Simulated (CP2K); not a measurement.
**Si2Ni in CP2K: convergence with rel cutoff ry**

Si2Ni:

```
Ni Si
1.0
     3.82262    0.00000    0.00000
     1.91131    3.31049    0.00000
     1.91131    1.10350    3.12116
Ni Si
1 2
Direct
  0.00906 0.99938 0.99119
  0.75201 0.74851 0.75239
  0.25021 0.25807 0.24120
```

The cell isn't the ideal one: atoms moved at random, drawn with an rms of 0.02 Å.

| Property | Result |
| --- | --- |
| Program | CP2K 2026.2 |
| Task | single point |
| Functional | PBE |
| Potentials or basis | GTH_POTENTIALS Ni GTH-PBE-q18, Si GTH-PBE-q4; DZVP-MOLOPT-SR-GTH basis |
| Density cutoff | 8163 eV |
| k mesh | 7 × 7 × 7 |
| Occupations | fermi-dirac, width 0.01 eV |
| Spin | collinear spin, ferromagnetic start |
| Starting moments | [1.0, 0.0, 0.0] μB |

These are the settings of the first run; the series varies rel cutoff ry, with any setting tied to it.

Hardware: 1 thread of Arm Neoverse N1, on a shared host.

**Question.** The values tried are 20, 30, 40, 50, 60, 80, 100, loosest first. From which on does the largest force stay within 0.005 eV/Å of the tightest run that finished?

**Answer.** From 30 on.

```csv
rel cutoff ry,"energy less the tightest run, at zero smearing (meV/atom)",pressure (GPa),largest force (eV/Å),SCF cycles,CPU time (s),peak memory (GiB)
20,1.56,3.24,0.304,24,200,0.5
30,0.51,3.26,0.288,26,220,0.5
40,0.00,3.30,0.289,26,250,0.5
50,0.00,3.30,0.288,26,270,0.5
60,0.00,3.30,0.288,26,280,0.5
80,0.00,3.30,0.288,26,320,0.5
100,0.00,3.30,0.288,26,330,0.5
```

Against the tightest run, the energy stays within 1 meV/atom from 30 on; the pressure stays within 0.1 GPa from 20 on. The tightest run that finished is the yardstick and may itself not be fully converged.

Caveat, for the tightest run too: the basis of atomic orbitals isn't converged, which shifts pressures, moduli and gaps.
